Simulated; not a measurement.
**Two runs on LuPd₃**

The cell comes from COD entry 1523562, which wasn't checked; take it as a given geometry.

First run: DFT, PBE, all-electron PAW with datasets made for the crystal, scalar-relativistic.

Command: `dft run input.yaml --threads 1 --pin off --max-ram 4096MiB --backend cpu --events-out ev --progress --plain --runs-dir out` The run took 52 s on 1 thread of Intel(R) Xeon(R) Platinum 8488C (Sapphire Rapids), with other jobs on the host, peak memory 0.99 GiB.

```yaml
crystal:
  lattice:
    - [4.029, 0.0, 0.0]
    - [0.0, 4.029, 0.0]
    - [0.0, 0.0, 4.029]
  atoms:
    - { symbol: Lu, position: [0.0, 0.0, 0.0] }
    - { symbol: Pd, position: [0.0, 0.5, 0.5] }
    - { symbol: Pd, position: [0.5, 0.0, 0.5] }
    - { symbol: Pd, position: [0.5, 0.5, 0.0] }
kpoints:
  mp_grid: { grid: [10, 10, 10] }
  band_path:
    path:
      - [0.0, 0.0, 0.0]
      - [0.0, 0.5, 0.0]
      - [0.5, 0.5, 0.0]
      - [0.0, 0.0, 0.0]
      - [0.5, 0.5, 0.5]
      - [0.0, 0.5, 0.0]
      - [0.5, 0.5, 0.5]
      - [0.5, 0.5, 0.0]
    npoints: 8
scf:
  occupations: { method: fermi_dirac, width: 0.05 }
hamiltonian:
  xc: pbe
  pseudopotentials: { kind: all_electron, datasets: crystal }
output:
  forces: true
  stress: true
  eigenvalues: true
  efg: { contact_densities: true }
```

Result: converged; pressure 6.59 GPa; 12 SCF iterations.

Spin polarisation is left out, and whether a magnetic state lies lower isn't shown here.

Spin–orbit coupling is left out, though it moves levels of the heavy atoms by tenths of an eV or more.

The input is then changed:

```diff
@@ -25,5 +25,5 @@
   occupations: { method: fermi_dirac, width: 0.05 }
 hamiltonian:
-  xc: pbe
+  xc: pbesol
   pseudopotentials: { kind: all_electron, datasets: crystal }
 output:
```

Q: What does the second run give?

A: It converged; pressure -1.29 GPa; 12 SCF iterations.

The results part of its log:

```
SCF 1 converged in 12 iterations: F = -807847.192426 eV  dr2 = 6.46e-8
  Residual-converged pass: ⟨swp⟩=3.3  Hψ=5092  notcnv=0  max |occ|·‖R‖ = 6.6e-6 eV (tolerance 6.7e-6 eV)  dr2=6.41e-8  dr2_onsite=3.61e-8  max |Δocc| = 1.5e-11
  greatest PAW one-centre occupation: 1.003 electrons in one spin orbital (limit 2), on the Pd atom at site 3 (counted from 0), in its partial waves of l = 0
NSCF: frozen V_eff on 57 k-points
SCF converged after 12 iterations
Free energy (F): -807847.192426 eV
Harris-Foulkes:  -807847.192426 eV  (|F-HF|=5.25e-8)
Internal energy: -807847.176212 eV  (E = F + TS)
E sigma→0 (E₀):  -807847.184319 eV
Entropy (-TS):   -0.016214 eV (-4.053 meV/atom)
Past the cutoff: the bands carry plane waves up to 1.75 times it, of which those up to 1.5 times it add -0.000421 eV an atom, each by itself; the spheres take 0.000249 eV an atom off the energy for waves past 1.75 times it
By the cutoff:   a pressure is off by up to 0.007 GPa (1.2 times the spheres' own share and the shells' term, over an atom's volume, and 0.004 GPa: a bound that held against runs at twice the plane waves)
Past the cutoffs: a stress includes 0.0050 GPa for waves and charges beyond them, in addition to the slope of what the spheres take
In the spheres:  the bands' charges fall short by 1.1e-6 e at most (sound up to 1e-3)
Fermi energy:    21.057647 eV
--- Per-component energies (eV) ---
  The terms above E_closure are by the made datasets' own strengths, without shells solved beside the bands.
--- Forces (eV/Å), atoms counted from 1 ---
  atom   1  Lu    -0.00000000    -0.00000000     0.00000000
  atom   2  Pd    -0.00000000     0.00000000    -0.00000000
  atom   3  Pd    -0.00000000     0.00000000    -0.00000000
  atom   4  Pd    -0.00000000     0.00000000     0.00000000
  max |Σ_I F_I| component: 3.12e-28 eV/Å
--- Stress (GPa, compression-positive) ---
       -1.286120      -0.000000       0.000000
       -0.000000      -1.286120      -0.000000
        0.000000      -0.000000      -1.286120
  P = ⅓ Tr σ = -1.2861 GPa (-12.861 kbar)
--- PAW observables at the nuclei: V_zz in 10²¹ V/m², potentials from the cell's mean, atoms counted from 1 ---
  atom   1  Lu V_zz =    -0.000000   η = 0.0000   by run symmetry: forbidden
            electrostatic potential = -13873.785387 V   contact ρ = 6952984.901206 e/Å³
  atom   2  Pd V_zz =    -7.618659   η = 0.0000   by run symmetry: allowed
            electrostatic potential = -7253.540262 V   contact ρ = 864357.586117 e/Å³
  atom   3  Pd V_zz =    -7.618659   η = 0.0000   by run symmetry: allowed
            electrostatic potential = -7253.540262 V   contact ρ = 864357.586121 e/Å³
  atom   4  Pd V_zz =    -7.618659   η = 0.0000   by run symmetry: allowed
            electrostatic potential = -7253.540262 V   contact ρ = 864357.586115 e/Å³
--- Band table (eV; the first three rows and the last of 56) ---
  k-point 0: bands = ["-62.8134", "-62.7788", "-62.7788", "-34.0637", "-28.6622", "-28.6622", "-28.6622", "-28.5818", "-28.5818", "-28.5818", "-28.4238", "-28.4238", "-28.4238", "-4.8078", "-4.8078", "-4.8078", "14.1451", "16.1908", "16.1908", "16.2906", "16.6090", "16.6090", "16.6090", "17.1501", "17.1501", "17.1501", "17.1624", "17.1624", "17.1624", "17.1665", "18.7929", "18.7929", "18.7929", "20.1163", "20.1163", "20.6798", "21.1229", "21.1229", "21.1229", "24.5985", "24.5985", "24.5985", "25.1670"]
  k-point 1: bands = ["-62.8126", "-62.7796", "-62.7788", "-34.0638", "-28.6597", "-28.6597", "-28.6582", "-28.5826", "-28.5826", "-28.5820", "-28.4278", "-28.4255", "-28.4255", "-4.8164", "-4.8088", "-4.8088", "14.2734", "16.2471", "16.2717", "16.3533", "16.6386", "16.6714", "16.6714", "17.1471", "17.1471", "17.1499", "17.1668", "17.1668", "17.1698", "17.1765", "18.7409", "18.8328", "18.8328", "20.0513", "20.1269", "20.6131", "20.9017", "20.9017", "21.1231", "23.7115", "24.6082", "24.6082", "25.0945"]
  k-point 2: bands = ["-62.8105", "-62.7817", "-62.7788", "-34.0642", "-28.6527", "-28.6527", "-28.6470", "-28.5848", "-28.5848", "-28.5825", "-28.4389", "-28.4303", "-28.4303", "-4.8390", "-4.8114", "-4.8114", "14.6462", "16.3896", "16.5008", "16.5294", "16.7167", "16.8449", "16.8449", "17.1396", "17.1396", "17.1513", "17.1915", "17.1915", "17.1963", "17.2135", "18.5932", "18.9360", "18.9360", "19.8691", "20.1475", "20.3730", "20.3730", "20.4237", "21.1237", "22.3959", "24.4718", "24.4718", "24.8976"]
  k-point 55: bands = ["-62.7902", "-62.7902", "-62.7902", "-34.0607", "-28.6832", "-28.6832", "-28.6832", "-28.6393", "-28.5140", "-28.5140", "-28.5140", "-28.3939", "-28.3939", "-4.8545", "-4.8545", "-4.8545", "16.2447", "16.3415", "16.3415", "16.3415", "17.1386", "17.1542", "17.1542", "17.1542", "17.1651", "17.1651", "17.1651", "18.2092", "18.2092", "18.2092", "18.9060", "18.9060", "18.9060", "19.1530", "19.1530", "20.7928", "20.7928", "20.7928", "21.8829", "22.6163", "22.6163", "22.6163", "24.0972"]
```
